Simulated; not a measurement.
Ga2AsP:

```
As Ga P
1.0
     1.96511    1.13456    6.41726
    -1.96511    1.13456    6.41726
     0.00000   -2.26911    6.41726
As Ga P
1 2 1
Direct
  0.87507 0.87507 0.87507
  0.49751 0.49751 0.49751
  0.00244 0.00244 0.00244
  0.37498 0.37498 0.37498
```

The cell comes from a database or a generator and needn't be the stable form of this composition.

Program: an electronic-structure code. Alike in all runs: task band structure; potentials or basis all-electron LAPW, scalar-relativistic; no spin polarisation; cell as given; k mesh 8 × 8 × 8; cutoff (eV) 299; smearing fermi-dirac 0.05 eV; basis error allowed 0.002 eV/atom.

Q: Order these runs on this cell by their pressure, lowest first.
A. level PBE
B. level PBEsol
C. level LDA

A: C (-2.5 GPa), B (-0.4 GPa), A (2.7 GPa).

Timing: 3 timed runs behind this (inputs of 4 atoms) took 58 to 71 s of wall time each, on 2 threads of Intel Xeon Platinum 8259CL (Skylake/Cascade Lake). The hosts were shared, so the times are rough. The program was a development build.
